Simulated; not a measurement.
# In2Au (Fm-3m): a series of runs

One crystal, In2Au, is run at these levels: LDA, PBEsol, RPBE; tasks: relaxation of cell and atoms.

Everything below comes from runs of the program. Logs are shortened: lines on timing, memory, paths and dates and some standing lists are left out, and cuts for length are marked.

## (1) The crystal as given

Symmetry: Fm-3m, No. 225, cubic system. The conventional cell has a = 6.502 Å, b = 6.502 Å, c = 6.502 Å, α = 90.00°, β = 90.00°, γ = 90.00°. Au (site symmetry m-3m) is surrounded by 8 In at 2.82 Å. In (site symmetry -43m) has 4 Au at 2.82 Å as nearest neighbours.

## (2) Relaxation of cell and atoms, LDA

input.yaml reads:

```yaml
crystal:
  lattice:
    - [0.0, 3.251, 3.251]
    - [3.251, 0.0, 3.251]
    - [3.251, 3.251, 0.0]
  atoms:
    - { symbol: Au, position: [0.0, 0.0, 0.0] }
    - { symbol: In, position: [0.75, 0.75, 0.75] }
    - { symbol: In, position: [0.25, 0.25, 0.25] }
hamiltonian:
  xc: lda
  pseudopotentials: { kind: paw }
kpoints:
  mp_grid: { grid: [7, 7, 7] }
scf:
  occupations: { method: fermi_dirac, width: 0.05 }
output:
  forces: true
  stress: true
relax:
  f_tol: 0.01
  max_steps: 40
  cell: { stress_tol: 0.05 }
```

Potentials or basis: built-in PAW.

The run is started by

```sh
> dft run input.yaml --threads 2 --pin off --max-ram 5632MiB --backend cpu --events-out ev --progress --plain --runs-dir out
```

What it wrote:

```text
Warning: RAYON_NUM_THREADS=2 ignored (pool sized by the plan → 2); use --threads N
Engine: dft, x86_64-unknown-linux-gnu
Pseudopotentials: kind: paw
Pseudopotential: Au, paw, valence charge 19, recommended cutoff 420 eV (normal), Au.paw
Pseudopotential: In, paw, valence charge 13, recommended cutoff 420 eV (normal), In.paw
Functional definition: SPW92
  exchange = slater_x
  correlation = pw_c
Crystal: 3 atoms, lattice volume = 68.720 Å³
Basis set: ecut = 420 eV, 1363 PW (Γ)
Bands: 27, of which v1, the nominal top of the filled ones, is band 23 counted from 1 (22 counted from 0)
Symmetry: 48 space group operations
Space group: Fm-3m (ITA 225), of the structure as read, at distance tolerance 4.1e-5 Å
k-points: 20 of 343
Non-local potential: Au, projectors of the file, l = 0: 3, l = 1: 2, l = 2: 2, l = 3: 1
Non-local potential: In, projectors of the file, l = 0: 2, l = 1: 2, l = 2: 2, l = 3: 2
PAW form: soft (Blöchl's): semilocal exchange-correlation on the pseudo side does not see the compensation charge
PAW frozen core: Au, regenerated for the run's functional, and the local potential with it (the file was generated under x = pbe(κ = 0.804, μ = 0.2195149727645171), c = pbe(β = 0.06672455060314922))
PAW frozen core: In, regenerated for the run's functional, and the local potential with it (the file was generated under x = pbe(κ = 0.804, μ = 0.2195149727645171), c = pbe(β = 0.06672455060314922))
PAW one-centre angular grid: Au, 590 points (default); XC on 64 Gauss nodes
PAW one-centre angular grid: In, 590 points (default); XC on 64 Gauss nodes
Initial density: superposition of atomic densities (neutral atoms: chi_scale 0, normalization atom), corrected by the library's trained network
Initial wavefunctions: pseudopotential atomic-orbital guess
Functional: x = slater, c = lda
SCF iter   1: F=—  HF=-23780.101482 eV  |F-HF|=—  |Δ(HF+E_count)|=         —  Δρ=8.18e-3  dr2=2.28e-2  ethr=1.77e-3  ⟨swp⟩=6.0  Hψ=2201  notcnv=0
preconditioner: auto → LDOS  [metal: Δε(μ)=0.066 eV  Ē_g=13.754 eV  σ=0.050 eV  W_gap=0.29  n_scr=14 (ndim 8)  ℏωp=27.2 eV  f_vac=0.044  D(μ)=1.95/eV (n_scr^D=14)  β→1.0]
SCF iter   2: F=—  HF=-23780.101319 eV  |F-HF|=—  |Δ(HF+E_count)|=   1.63e-4  Δρ=4.60e-3  dr2=1.14e-2  ethr=5.06e-5  ⟨swp⟩=2.0  Hψ=1156  notcnv=0  defer=4
SCF iter   3: F=—  HF=-23780.095638 eV  |F-HF|=—  |Δ(HF+E_count)|=   5.68e-3  Δρ=9.11e-4  dr2=3.54e-4  ethr=2.54e-5  ⟨swp⟩=2.0  Hψ=992  notcnv=0  defer=4
SCF iter   4: F=—  HF=-23780.095583 eV  |F-HF|=—  |Δ(HF+E_count)|=   5.54e-5  Δρ=1.54e-4  dr2=1.25e-5  ethr=7.88e-7  ⟨swp⟩=2.0  Hψ=856  notcnv=0  defer=4
SCF iter   5: F=—  HF=-23780.095569 eV  |F-HF|=—  |Δ(HF+E_count)|=   1.33e-5  Δρ=6.38e-5  dr2=3.22e-6  ethr=2.79e-8  ⟨swp⟩=2.0  Hψ=982  notcnv=0  defer=4
SCF iter   6: F=-23780.095569 eV  HF=-23780.095569 eV  |F-HF|=1.99e-8  |Δ(HF+E_count)|=   7.63e-7  Δρ=6.56e-6  dr2=3.76e-8  ethr=2.22e-10  ⟨swp⟩=3.2  Hψ=2285  notcnv=0
SCF 1 converged in 6 iterations: F = -23780.095569 eV  dr2 = 3.76e-8
relax step   1: F+E_penalty+E_count = -23780.09556861 eV  Δ(F+E_penalty+E_count) = +0.000e0 eV  max|allowed force component| = 6.245e-17 eV/Å  Δτ_max = 0.0000 Å  P = -0.774 GPa  Ω = 68.720 Å³  (6 SCF iters, dr2 threshold 1.00e-7 eV, accepted)
Crystal: 3 atoms, lattice volume = 67.445 Å³
Initial density: handed on by an earlier stage of this run
Initial wavefunctions: those handed on with the density
iter 1 solved again at ethr=1.40e-5 eV; its pass at ethr=3.10e-3 eV (dr2=6.30e-3 eV) is discarded
SCF iter   1: F=—  HF=-23780.098673 eV  |F-HF|=—  |Δ(HF+E_count)|=         —  Δρ=2.42e-3  dr2=6.21e-3  ethr=1.40e-5  ⟨swp⟩=2.0  Hψ=2784  notcnv=0
preconditioner: auto → LDOS  [metal: Δε(μ)=0.029 eV  Ē_g=13.921 eV  σ=0.050 eV  W_gap=0.14  n_scr=14 (ndim 8)  ℏωp=27.5 eV  f_vac=0.041  D(μ)=1.95/eV (n_scr^D=14)  β→1.0]
SCF iter   2: F=—  HF=-23780.097573 eV  |F-HF|=—  |Δ(HF+E_count)|=   1.10e-3  Δρ=1.74e-3  dr2=1.62e-3  ethr=1.38e-5  ⟨swp⟩=2.0  Hψ=717  notcnv=0
SCF iter   3: F=—  HF=-23780.097160 eV  |F-HF|=—  |Δ(HF+E_count)|=   4.13e-4  Δρ=4.20e-4  dr2=1.70e-4  ethr=3.59e-6  ⟨swp⟩=2.0  Hψ=961  notcnv=0
SCF iter   4: F=—  HF=-23780.097121 eV  |F-HF|=—  |Δ(HF+E_count)|=   3.87e-5  Δρ=8.57e-5  dr2=8.81e-6  ethr=3.78e-7  ⟨swp⟩=2.0  Hψ=645  notcnv=0
SCF iter   5: F=—  HF=-23780.097119 eV  |F-HF|=—  |Δ(HF+E_count)|=   1.77e-6  Δρ=2.79e-5  dr2=3.21e-7  ethr=1.96e-8  ⟨swp⟩=2.2  Hψ=747  notcnv=0
SCF iter   6: F=-23780.097119 eV  HF=-23780.097119 eV  |F-HF|=1.27e-9  |Δ(HF+E_count)|=   1.34e-7  Δρ=5.47e-6  dr2=8.41e-9  ethr=6.67e-10  ⟨swp⟩=4.0  Hψ=1873  notcnv=0
SCF 2 converged in 6 iterations: F = -23780.097119 eV  dr2 = 8.41e-9
relax step   2: F+E_penalty+E_count = -23780.09711935 eV  Δ(F+E_penalty+E_count) = -1.551e-3 eV  max|allowed force component| = 8.327e-17 eV/Å  Δτ_max = 0.0000 Å  P = +0.477 GPa  Ω = 67.445 Å³  energy of the carried Pulay correction = +2.845e-4 eV  (6 SCF iters, dr2 threshold 3.00e-7 eV, accepted)
Crystal: 3 atoms, lattice volume = 67.926 Å³
iter 1 solved again at ethr=1.33e-6 eV; its pass at ethr=3.10e-3 eV (dr2=5.98e-4 eV) is discarded
SCF iter   1: F=—  HF=-23780.097927 eV  |F-HF|=—  |Δ(HF+E_count)|=         —  Δρ=9.21e-4  dr2=9.01e-4  ethr=1.33e-6  ⟨swp⟩=2.0  Hψ=2670  notcnv=0
preconditioner: auto → LDOS  [metal: Δε(μ)=0.017 eV  Ē_g=13.898 eV  σ=0.050 eV  W_gap=0.09  n_scr=14 (ndim 8)  ℏωp=27.4 eV  f_vac=0.042  D(μ)=2.00/eV (n_scr^D=14)  β→1.0]
SCF iter   2: F=—  HF=-23780.097780 eV  |F-HF|=—  |Δ(HF+E_count)|=   1.48e-4  Δρ=6.82e-4  dr2=2.52e-4  ethr=1.33e-6  ⟨swp⟩=2.0  Hψ=967  notcnv=0
SCF iter   3: F=—  HF=-23780.097711 eV  |F-HF|=—  |Δ(HF+E_count)|=   6.86e-5  Δρ=1.63e-4  dr2=2.63e-5  ethr=5.61e-7  ⟨swp⟩=2.0  Hψ=961  notcnv=0
SCF iter   4: F=—  HF=-23780.097705 eV  |F-HF|=—  |Δ(HF+E_count)|=   6.27e-6  Δρ=3.40e-5  dr2=1.41e-6  ethr=5.85e-8  ⟨swp⟩=2.0  Hψ=645  notcnv=0
SCF iter   5: F=-23780.097704 eV  HF=-23780.097704 eV  |F-HF|=4.31e-8  |Δ(HF+E_count)|=   2.91e-7  Δρ=1.12e-5  dr2=5.27e-8  ethr=6.67e-10  ⟨swp⟩=5.0  Hψ=1977  notcnv=0
SCF 3 converged in 5 iterations: F = -23780.097704 eV  dr2 = 5.27e-8
relax step   3: F+E_penalty+E_count = -23780.09770435 eV  Δ(F+E_penalty+E_count) = -5.850e-4 eV  max|allowed force component| = 1.172e-16 eV/Å  Δτ_max = 0.0000 Å  P = -0.010 GPa  Ω = 67.926 Å³  energy of the carried Pulay correction = +1.766e-4 eV  (5 SCF iters, dr2 threshold 3.00e-7 eV, accepted)
Initial wavefunctions: pseudopotential atomic-orbital guess (no wavefunctions were taken with the density)
iter 1 solved again at ethr=2.25e-8 eV; its pass at ethr=3.10e-3 eV (dr2=1.01e-5 eV) is discarded
SCF iter   1: F=—  HF=-23780.097537 eV  |F-HF|=—  |Δ(HF+E_count)|=         —  Δρ=2.26e-5  dr2=1.15e-7  ethr=2.25e-8  ⟨swp⟩=3.8  Hψ=3795  notcnv=0
preconditioner: auto → LDOS  [metal: Δε(μ)=0.020 eV  Ē_g=13.894 eV  σ=0.050 eV  W_gap=0.10  n_scr=14 (ndim 8)  ℏωp=27.4 eV  f_vac=0.042  D(μ)=2.00/eV (n_scr^D=14)  β→1.0]
SCF iter   2: F=—  HF=-23780.097535 eV  |F-HF|=—  |Δ(HF+E_count)|=   2.20e-6  Δρ=1.41e-5  dr2=9.98e-8  ethr=2.56e-10  ⟨swp⟩=2.0  Hψ=951  notcnv=0
SCF iter   3: F=—  HF=-23780.097535 eV  |F-HF|=—  |Δ(HF+E_count)|=   5.01e-8  Δρ=1.82e-6  dr2=1.83e-9  ethr=2.22e-10  ⟨swp⟩=2.0  Hψ=864  notcnv=0
SCF iter   4: F=—  HF=-23780.097535 eV  |F-HF|=—  |Δ(HF+E_count)|=  2.66e-10  Δρ=3.99e-7  dr2=9.53e-11  ethr=4.07e-12  ⟨swp⟩=3.0  Hψ=934  notcnv=0
SCF iter   5: F=—  HF=-23780.097535 eV  |F-HF|=—  |Δ(HF+E_count)|=  2.18e-11  Δρ=2.46e-7  dr2=4.64e-11  ethr=1.00e-12  ⟨swp⟩=6.0  Hψ=2492  notcnv=0
SCF iter   6: F=-23780.097535 eV  HF=-23780.097535 eV  |F-HF|=0.00e0  |Δ(HF+E_count)|=  7.28e-12  Δρ=2.53e-8  dr2=2.97e-13  ethr=1.00e-12  ⟨swp⟩=5.9  Hψ=2246  notcnv=0
SCF 4 converged in 6 iterations: F = -23780.097535 eV  dr2 = 2.97e-13
relax step   4: F+E_penalty+E_count = -23780.09753510 eV  Δ(F+E_penalty+E_count) = +1.693e-4 eV  max|allowed force component| = 1.079e-16 eV/Å  Δτ_max = 0.0000 Å  P = -0.009 GPa  Ω = 67.926 Å³  stress off target by 9.18e-3 GPa  SCF on the basis re-selected at this cell (its energy is not comparable with the rows above)  (6 SCF iters)
basis re-selected at this cell: Δ(F+E_penalty+E_count) = +1.693e-4 eV, ΔP = +0.001 GPa vs the last step (what re-selecting the basis moved, of the pressure what is left beyond the Pulay correction that the steps carried, after the strain that the cell walked since its last selection, with what the two solves' SCF thresholds leave and, on support functions, any second-order correction that the steps lacked; it is no measure of the basis error at this ecutwfc). This SCF's stress stands 9.18e-3 GPa from its target on what of the cell is left free (relax.cell.stress_tol is 5.00e-2 GPa) and its largest allowed force component is 1.08e-16 eV/Å (relax.f_tol is 1.00e-2 eV/Å): within both
SCF converged after 6 iterations
Free energy (F): -23780.097535 eV
Harris-Foulkes:  -23780.097535 eV  (|F-HF|=0.00e0)
Internal energy: -23780.082940 eV  (E = F + TS)
E sigma→0 (E₀):  -23780.090237 eV
Entropy (-TS):   -0.014595 eV (-4.865 meV/atom)
Fermi energy:    12.838728 eV
--- Per-component energies (eV) ---
  E_band       = -356.159388
  E_kinetic    = 1093.974131
  E_local      = -4647.467004  (includes V_loc(G=0)·N_el)
  E_nonlocal   = 818.247706
  E_hartree    = 1915.063219
  E_xc         = -656.120711
  E_vxc        = -480.204062  (∫ρ·V_xc dr)
  E_paw        = -17452.128756  (= ΣΔE_a)
  E_vpaw       = -970.837972  (= ΣTr[D̂ρ^β])
  E_aug_tail   = 0.001346  (compensation charges beyond the density's cutoff)
  E_ewald      = -4852.744661
  E_core_change = 1.091790  (= ΣΔE_core)
  E_smearing   = -0.014595  (= −TS)
  E_closure    = 0.000000  (closes the sum)
  Σ components = -23780.097535   (vs F -23780.097535, Δ=0.00e0)
--- Forces (eV/Å), atoms counted from 1 ---
  atom   1  Au    -0.00000000     0.00000000    -0.00000000
  atom   2  In    -0.00000000    -0.00000000    -0.00000000
  atom   3  In     0.00000000     0.00000000     0.00000000
  max |Σ_I F_I| component: 5.09e-17 eV/Å
--- Stress (GPa, compression-positive) ---
       -0.009178       0.000000       0.000000
        0.000000      -0.009178       0.000000
        0.000000       0.000000      -0.009178
  P = ⅓ Tr σ = -0.0092 GPa (-0.092 kbar)
--- Relaxed structure (3 steps of the walk, 3 accepted, 1 SCFs on fresh bases) ---
  F+E_penalty+E_count = -23780.09753510 eV   max|allowed force component| = 1.079e-16 eV/Å   (the final SCF, on the basis selected at the relaxed cell)
  cell:  # Å, volume = 67.9256 Å³
    - [-2.675070317270185e-34, 3.2384297838216463, 3.2384297838216463]
    - [3.2384297838216463, 4.331066227961252e-34, 3.2384297838216463]
    - [3.2384297838216463, 3.2384297838216463, 7.770442350165775e-34]
  atoms:
    - { symbol: Au, position: [7.261155439017633e-35, 4.669354914042503e-35, -4.833913677532987e-35] }
    - { symbol: In, position: [0.75, 0.75, 0.75] }
    - { symbol: In, position: [0.25, 0.25, 0.25] }
```

It took 2.2 s on 2 threads of Intel Xeon 6975P-C (Granite Rapids), shared host; peak memory 0.41 GiB.

Results:

```yaml
Free_energy: -23780.0975 eV
Relaxed_volume: 22.64 Å³/atom
Relaxed_cell: a = 4.580 Å, b = 4.580 Å, c = 4.580 Å, α = 60.00°, β = 60.00°, γ = 60.00°
Space_group_after_relaxing_to_0.05_Å: Fm-3m (No. 225)
Energy_gained_by_relaxing: 0.7 meV/atom
Ionic_steps: 4
Pressure_after_relaxing: 0.0 GPa
```

The path:
| step | energy change (eV) | largest force (eV/Å) | volume (Å³) |
| --- | --- | --- | --- |
| 1 | 0.0000 | 0.0000 | 68.72 |
| 2 | -0.0015 | 0.0000 | 67.45 |
| 3 | -0.0021 | 0.0000 | 67.93 |
| 4 | -0.0020 | 0.0000 | 67.93 |

Final structure:
```
Au In
1.0
     0.00000    3.23843    3.23843
     3.23843    0.00000    3.23843
     3.23843    3.23843    0.00000
Au In
1 2
Direct
  0.00000 0.00000 0.00000
  0.75000 0.75000 0.75000
  0.25000 0.25000 0.25000
```

Caveat: the plane-wave basis is chosen anew once the cell has moved, so the energies of steps on either side of that aren't comparable; the PAW data sets come from PBE, with cores solved anew for the run's functional, which leaves a small shift of forces and pressure. The run has no spin-orbit coupling, so splittings on Au are missing.

## (3) Relaxation of cell and atoms, PBEsol

Edit input.yaml of step 2 so:

```diff
@@ -10,3 +10,3 @@
 hamiltonian:
-  xc: lda
+  xc: pbesol
   pseudopotentials: { kind: paw }
```

Potentials or basis: built-in PAW.

The run is started by

```sh
> dft run input.yaml --threads 2 --pin off --max-ram 5632MiB --backend cpu --events-out ev --progress --plain --runs-dir out
```

Run time: 2.4 s. Hardware: 2 threads of Intel Xeon 6975P-C (Granite Rapids), shared host; peak memory 0.41 GiB.

The run converged. Its results:

```
Free energy                            : -24058.6665 eV
Relaxed volume                         : 23.46 Å³/atom
Relaxed cell                           : a = 4.634 Å, b = 4.634 Å, c = 4.634 Å, α = 60.00°, β = 60.00°, γ = 60.00°
Space group after relaxing (to 0.05 Å) : Fm-3m (No. 225)
Energy gained by relaxing              : 2.5 meV/atom
Ionic steps                            : 4
Pressure after relaxing                : 0.0 GPa
```

The path:
```tsv
step	energy change (eV)	largest force (eV/Å)	volume (Å³)
1	0.0000	0.0000	68.72
2	-0.0046	0.0000	71.23
3	-0.0069	0.0000	70.38
4	-0.0074	0.0000	70.38
```

Final structure:
```
Au In
1.0
     0.00000    3.27691    3.27691
     3.27691    0.00000    3.27691
     3.27691    3.27691    0.00000
Au In
1 2
Cartesian
  0.0000 0.0000 0.0000
  4.9154 4.9154 4.9154
  1.6385 1.6385 1.6385
```

Caveat: the plane-wave basis is chosen anew once the cell has moved, so the energies of steps on either side of that aren't comparable; the PAW data sets come from PBE, with cores solved anew for the run's functional, which leaves a small shift of forces and pressure.

## (4) Relaxation of cell and atoms, RPBE

Edit input.yaml of step 3 so:

```diff
@@ -10,3 +10,3 @@
 hamiltonian:
-  xc: pbesol
+  xc: rpbe
   pseudopotentials: { kind: paw }
```

The run is started by

```sh
> dft run input.yaml --threads 2 --pin off --max-ram 5632MiB --backend cpu --events-out ev --progress --plain --runs-dir out
```

Wall time 3.1 s (2 threads of Intel Xeon 6975P-C (Granite Rapids), shared host); peak memory 0.43 GiB.

Results (log left out):

| Item | Value |
| --- | --- |
| Free energy | -24376.7569 eV |
| Relaxed volume | 26.17 Å³/atom |
| Relaxed cell | a = 4.806 Å, b = 4.806 Å, c = 4.806 Å, α = 60.00°, β = 60.00°, γ = 60.00° |
| Space group after relaxing (to 0.05 Å) | Fm-3m (No. 225) |
| Energy gained by relaxing | 76.1 meV/atom |
| Ionic steps | 5 |
| Pressure after relaxing | 0.0 GPa |

Step by step:
```
step  energy change (eV)  largest force (eV/Å)  volume (Å³)
   1              0.0000                0.0000        68.72
   2             -0.2241                0.0000        79.27
   3             -0.2253                0.0000        78.67
   4             -0.2254                0.0000        78.51
   5             -0.2284                0.0000        78.51
```

Final structure:
```xyz
3
Lattice="0.0000 3.3986 3.3986 3.3986 0.0000 3.3986 3.3986 3.3986 0.0000" Properties=species:S:1:pos:R:3 pbc="T T T"
Au    0.0000    0.0000    0.0000
In    5.0980    5.0980    5.0980
In    1.6993    1.6993    1.6993
```

Caveat: the plane-wave basis is chosen anew once the cell has moved, so the energies of steps on either side of that aren't comparable; the volume moved by +14 % from the deposited cell, more than functionals usually miss; the PAW data sets come from PBE, with cores solved anew for the run's functional, which leaves a small shift of forces and pressure. RPBE and its kin give volumes clearly too large for solids.

## (5) Summary

| level | pressure (GPa) | relaxed volume (Å³/atom) |
| --- | --- | --- |
| LDA | 0.0 | 22.64 |
| PBEsol | 0.0 | 23.46 |
| RPBE | 0.0 | 26.17 |

Alike in all rows: task relaxation of cell and atoms; potentials or basis built-in PAW; no spin polarisation; cell relaxed; k mesh 7 × 7 × 7; cutoff (eV) 420; smearing fermi-dirac 0.05 eV.

Caveats: the plane-wave basis is chosen anew once the cell has moved, so the energies of steps on either side of that aren't comparable; the PAW data sets come from PBE, with cores solved anew for the run's functional, which leaves a small shift of forces and pressure; the volume moved by +14 % from the deposited cell, more than functionals usually miss (some runs).

Absolute energies hang on the potentials; compare differences alone.
